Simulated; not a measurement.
# Sensitivity of the gradients in Na2CS3 to the input

This input was run with an electronic-structure code:

```yaml
crystal:
  lattice:
    - [5.082141, -3.197539, 0.0]
    - [5.082141, 3.197539, 0.0]
    - [-2.554256, 0.0, 8.241929]
  atoms:
    - { symbol: Na, position: [0.4239444146, 0.8330788692, 0.6079149716] }
    - { symbol: Na, position: [0.1669211308, 0.5760555854, 0.8920850284] }
    - { symbol: Na, position: [0.8330788692, 0.4239444146, 0.1079149716] }
    - { symbol: Na, position: [0.5760555854, 0.1669211308, 0.3920850284] }
    - { symbol: C, position: [0.9049709063, 0.0950290937, 0.75] }
    - { symbol: C, position: [0.0950290937, 0.9049709063, 0.25] }
    - { symbol: S, position: [0.6355090782, 0.3644909218, 0.75] }
    - { symbol: S, position: [0.3644909218, 0.6355090782, 0.25] }
    - { symbol: S, position: [0.9105641461, 0.8277463255, 0.6157193586] }
    - { symbol: S, position: [0.1722536745, 0.0894358539, 0.8842806414] }
    - { symbol: S, position: [0.0894358539, 0.1722536745, 0.3842806414] }
    - { symbol: S, position: [0.8277463255, 0.9105641461, 0.1157193586] }
kpoints:
  mp_grid: { grid: [5, 5, 4] }
scf:
  occupations: { method: fermi_dirac, width: 0.02 }
  max_iter: 100
hamiltonian:
  xc: r2scan
  pseudopotentials: { kind: paw }
  hubbard: { sites: [{ species: S, l: p, u_eff: 20.0 }] }
output:
  forces: true
  stress: true
  populations: true
  efg:
    quadrupole_moments_barn: { Na: 0.104, S: -0.0694 }
    contact_densities: true
```

It converged. Of its output the block on the nuclei alone is shown, without the SCF iterations, energies, forces and stress (one atom of each set):

```
--- PAW observables at the nuclei: V_zz in 10²¹ V/m², potentials from the cell's mean, atoms counted from 1 ---
  atom   1  Na V_zz =    +0.541121   η = 0.4950   by run symmetry: allowed   C_q = +1.3608 MHz
            electrostatic potential = -975.374779 V   contact ρ = 5891.700174 e/Å³
  atom   5  C  V_zz =   +14.013593   η = 0.0817   by run symmetry: allowed
            electrostatic potential = -405.726925 V   contact ρ = 869.160879 e/Å³
  atom   7  S  V_zz =   +36.219994   η = 0.1716   by run symmetry: allowed   C_q = -60.7802 MHz
            electrostatic potential = -1630.238678 V   contact ρ = 19732.433136 e/Å³
  atom   9  S  V_zz =   +39.037690   η = 0.1687   by run symmetry: allowed   C_q = -65.5085 MHz
            electrostatic potential = -1630.135404 V   contact ρ = 19734.157679 e/Å³
```

Task: Can these gradients be trusted, and how do they compare with a run on standard settings?

Result: No. Against the standard input the change is `hamiltonian.hubbard`: not typed → {sites: [{species: S, l: p, u_eff: 20.0}]}; `scf.max_iter`: not typed → 100. A site carries the number of its first atom; V_zz in 10²¹ V/m².

```csv
site,V_zz standard,η standard,V_zz here,η here
Na,0.47,0.73,0.54,0.49
C,3.38,0.08,14.01,0.08
S7,18.95,0.83,36.2,0.17
S9,18.72,0.81,39.0,0.17
```

The largest change of V_zz is on S9, from 18.72 to 39.0. Where |V_zz| stays above 0.1, η moves most on S7, from 0.83 to 0.17. At these positions, which the reference run relaxed to, the changed run has forces up to 2.5 eV/Å, so its atoms aren't at their own equilibrium. Its pressure is 5 GPa, against -1 GPa in the reference run. The changed input holds an enormous U, so its numbers aren't properties of the crystal.

Time and hardware: of two timed runs behind this (inputs of 12 atoms), the shorter needed 27 s of wall time and the longer 57 s, on 4 threads of Arm Neoverse V1. Launch command: `dft run input.yaml --threads 4 --pin off --max-ram 8192MiB --backend cpu --events-out ev --progress --plain --runs-dir out`. The hosts were shared with other jobs. The program was a development build.
